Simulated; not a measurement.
Set up this calculation, as the native input.

```
Task                : single point
Functional          : PBE
Potentials or basis : built-in PAW
Cutoff              : 420 eV (not typed: the program's choice for these potentials)
k mesh              : 9 × 9 × 2
Occupations         : fermi-dirac, width 0.05 eV
Spin                : no spin polarisation
```

Crystal: ZrBrN.

```
Zr Br N
1.0
     3.49647    0.00000    0.00000
    -1.74824    3.02803    0.00000
     0.00000    0.00000   13.87354
Zr Br N
2 2 2
Direct
  0.00000 0.00000 0.16380
  0.00000 0.00000 0.83620
  0.33333 0.66667 0.68941
  0.66667 0.33333 0.31059
  0.33333 0.66667 0.12092
  0.66667 0.33333 0.87908
```

The cell comes from a database or a generator and needn't be the stable form of this composition.

These files were run (other wordings do the same):

input.yaml

```yaml
crystal:
  lattice:
    - [3.4964701355, 0.0, 0.0]
    - [-1.7482350677, 3.0280319609, 0.0]
    - [0.0, 0.0, 13.873535]
  atoms:
    - { symbol: Zr, position: [0.0, 0.0, 0.163797] }
    - { symbol: Zr, position: [0.0, 0.0, 0.836203] }
    - { symbol: Br, position: [0.3333333333, 0.6666666667, 0.689411] }
    - { symbol: Br, position: [0.6666666667, 0.3333333333, 0.310589] }
    - { symbol: "N", position: [0.3333333333, 0.6666666667, 0.120916] }
    - { symbol: "N", position: [0.6666666667, 0.3333333333, 0.879084] }
hamiltonian:
  xc: pbe
  pseudopotentials: { kind: paw }
kpoints:
  mp_grid: { grid: [9, 9, 2] }
scf:
  occupations: { method: fermi_dirac, width: 0.05 }
output:
  forces: true
  stress: true
  eigenvalues: true
```

Potentials or basis: built-in PAW.

Command:

```bash
$ dft run input.yaml --threads 2 --pin off --max-ram 5120MiB --backend cpu --events-out ev --progress --plain --runs-dir out
```

Results of the run:

The pressure is -0.9 GPa. The largest force is 0.212 eV/Å and the band gap on the k mesh is 2.83 eV, indirect (least direct gap 3.21 eV).

Caveat: odd divisions of the mesh miss points on the zone boundary, where band edges often lie, so the gap on the mesh can be too wide; this functional lacks dispersion, which binds the layers, so the pressure and a relaxed spacing across them are unreliable.

Wall time 6.1 s on 2 threads of Intel(R) Xeon(R) Processor @ 2.50GHz (Skylake/Cascade Lake) (shared host), peak memory 0.47 GiB.
